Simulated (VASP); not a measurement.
Wanted: the native input for a VASP 6.6.1 run.

| Quantity | Value |
| --- | --- |
| Task | relaxation of the atoms |
| Functional | PBEsol |
| Potentials or basis | VASP PAW PBE potentials, release 64 (In_d, P) |
| Cutoff | 520 eV |
| k mesh | 4 × 6 × 1 |
| Occupations | gaussian, width 0.05 eV |
| Spin | no spin polarisation |
| Dipole correction | yes |
| Further INCAR settings | ALGO = Normal; EDIFF = 1e-07; IBRION = 2; EDIFFG = -0.015; NSW = 100 |

The structure of InP lies in POSCAR:

```
InP
1.0
    5.8610000000      0.0000000000      0.0000000000
    0.0000000000      4.1443528450      0.0000000000
    0.0000000000      0.0000000000     18.0721764220
In P
2 2
Direct
    0.5000000000      0.5000000000      0.4426694280
    0.0000000000      0.0000000000      0.5573305720
    0.7500000000      0.0000000000      0.4426694280
    0.2500000000      0.5000000000      0.5573305720
```

One way to write it, as run:

INCAR

```
SYSTEM = InP
  ALGO = Normal
  DIPOL = 0.5 0.5 0.500
  EDIFF = 1E-7
  EDIFFG = -0.015
  ENCUT = 520
  GGA = PS
  IBRION = 2
  IDIPOL = 3
  ISIF = 2
  ISMEAR = 0
  KPAR = 8
  LASPH = .True.
  LCHARG = .False.
  LDIPOL = .True.
  LREAL = .False.
  LWAVE = .False.
  NELM = 80
  NSW = 100
  PREC = Accurate
  SIGMA = 0.05
```

KPOINTS

```
k-points
0
Gamma
  4 6 1
  0 0 0
```

Potentials or basis: VASP PAW PBE potentials, release 64 (In_d, P).

Run with:

```sh
$ cat potpaw_PBE.64/In_d/POTCAR potpaw_PBE.64/P/POTCAR > POTCAR
$ mpirun -np 8 vasp_std > vasp.out
```

Results of the run:

| Property | Result |
| --- | --- |
| Energy gained by relaxing | 248.5 meV/atom |
| Ionic steps | 13 |
| Largest force after relaxing | 0.004 eV/Å |
| Band gap on the k mesh | 1.77 eV, indirect (least direct gap 1.85 eV) |

Caveat: the PAW data sets were made with another functional, which shifts forces and pressure a little; spin-orbit coupling is left out, which moves the levels of the heavy elements.

Run time: 6 min on 8 MPI ranks on Intel(R) Xeon(R) Platinum 8488C (Sapphire Rapids), with other jobs on the host, peak memory 0.64 GiB a rank.
